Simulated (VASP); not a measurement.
Crystal: Mg3Sb2.

```
Sb Mg
1.0
     4.58200    0.00000    0.00000
    -2.29100    3.96813    0.00000
     0.00000    0.00000    7.24400
Sb Mg
2 3
Direct
  0.66667 0.33333 0.76500
  0.33333 0.66667 0.23500
  0.00000 0.00000 0.00000
  0.66667 0.33333 0.37000
  0.33333 0.66667 0.63000
```

```yaml
Program: VASP 6.6.1
Task: relaxation of cell and atoms
Functional: BLYP
Potentials_or_basis: VASP PAW PBE potentials, release 64 (Sb, Mg)
Cutoff: 600 eV
k_mesh: 7 × 7 × 4
Occupations: fermi-dirac, width 0.05 eV
Spin: no spin polarisation
```

At the start: pressure 2.8 GPa; volume 26.34 Å³/atom.

Q: How do energy, volume and symmetry change on relaxing?

A: Over 6 steps the energy falls by 15.8 meV/atom and the volume is 27.94 Å³/atom (+6.1 %); space group P-3m1 (No. 164, to 0.05 Å).

The path:
| step | energy change (eV) | largest force (eV/Å) | pressure (GPa) | volume (Å³) |
| --- | --- | --- | --- | --- |
| 1 | 0.0000 | 0.3835 | 2.75 | 131.71 |
| 2 | -0.0772 | 0.0512 | -0.21 | 140.53 |
| 3 | -0.0774 | 0.0545 | -0.07 | 140.06 |
| 4 | -0.0784 | 0.0371 | -0.03 | 139.85 |
| 5 | -0.0787 | 0.0204 | 0.01 | 139.65 |
| 6 | -0.0788 | 0.0159 | -0.01 | 139.69 |

Final structure:
```yaml
crystal:
  lattice:
    - [4.65269, 0.00000, 0.00000]
    - [-2.32634, 4.02934, 0.00000]
    - [0.00000, 0.00000, 7.45114]
  atoms:
    - { symbol: Sb, position: [0.66667, 0.33333, 0.76832] }
    - { symbol: Sb, position: [0.33333, 0.66667, 0.23168] }
    - { symbol: Mg, position: [0.00000, 0.00000, 0.00000] }
    - { symbol: Mg, position: [0.66667, 0.33333, 0.36820] }
    - { symbol: Mg, position: [0.33333, 0.66667, 0.63180] }
```

Caveat: the PAW data sets were made with another functional, which shifts forces and pressure a little.

Time and hardware: the BLYP cell relaxation behind this (5 atoms in its input) took 4.1 min (wall time) on one MPI rank of AMD EPYC 9R45 (Zen 5). Command: `mpirun -np 1 vasp_std > vasp.out`. The host was shared with other jobs, which can slow a run.
